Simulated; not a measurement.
**Reproducing tabulated values for KH (Fm-3m)**

Measured values to be reproduced:
- lattice constant a: 5.7 Å (cubic a; a printed reference work on lattice parameters of common crystal structure types)

A 2-atom cell of KH started from a crystallographic database with hydrogen sites as listed, relaxed with r2SCAN in a PAW code. Space group Fm-3m (No. 225), cubic; a = 5.658 Å in the conventional setting, 22.64 Å³ an atom. Around K lie 6 H at 2.83 Å; around H lie 6 K at 2.83 Å. The values are computed, spin-unpolarised.

```yaml
crystal:
  lattice:
    - [0.00000, 2.82906, 2.82906]
    - [2.82906, 0.00000, 2.82906]
    - [2.82906, 2.82906, 0.00000]
  atoms:
    - { symbol: K, position: [0.00000, 0.00000, 0.00000] }
    - { symbol: H, position: [0.50000, 0.50000, 0.50000] }
```

Calculated gaps on this cell:
```json
{"level": "LDA", "k mesh": "8×8×8", "gap (eV)": "3.07", "edges": "L", "least direct gap (eV)": "3.07"}
{"level": "PBE", "k mesh": "8×8×8", "gap (eV)": "3.44", "edges": "L", "least direct gap (eV)": "3.44"}
{"level": "r2SCAN", "k mesh": "8×8×8", "gap (eV)": "3.88", "edges": "L", "least direct gap (eV)": "3.88"}
{"level": "HSE06", "k mesh": "6×6×6", "gap (eV)": "4.50", "edges": "L", "least direct gap (eV)": "4.50"}
{"level": "DDH-PBE0", "k mesh": "6×6×6", "gap (eV)": "6.07", "edges": "L", "least direct gap (eV)": "6.07"}
{"level": "PBE0", "k mesh": "6×6×6", "gap (eV)": "5.23", "edges": "L", "least direct gap (eV)": "5.23"}
{"level": "Hartree-Fock", "k mesh": "6×6×6", "gap (eV)": "11.04", "edges": "L", "least direct gap (eV)": "11.04"}
```

Comparison with experiment:
- Lattice constant a, measured 5.7 Å: PBE 5.700 (0.0 %), r2SCAN 5.658 (-0.7 %), PBEsol 5.603 (-1.7 %), LDA 5.475 (-4.0 %), HSE06 5.669 (-0.5 %).
The calculated lattice is static; the measured one holds thermal expansion and zero-point motion. Reports marked as nanostructured, strained, doped, implanted or mixed samples, and transport gaps, were set aside.

The meshes of the hybrids are coarse, so their gaps aren't converged to the digits shown.

Run times: 16 timed runs behind this took 1.2 s to 4.5 min of wall time each (median 43 s), on 2 threads (processor not recorded). Among them: LDA single point, 1.2 s; PBE relaxation, 5.2 s; PBEsol relaxation, 15 s; r2SCAN relaxation, 23 s; HSE06 single point, 2.5 min; HSE06 relaxation, 2.8 min. Launch command: `dft run input.yaml --threads 2 --pin off --max-ram 2211MiB --backend cpu --events-out ev --progress --plain --runs-dir out`. The times give a sense of scale, and aren't a controlled comparison. The program was a development build.
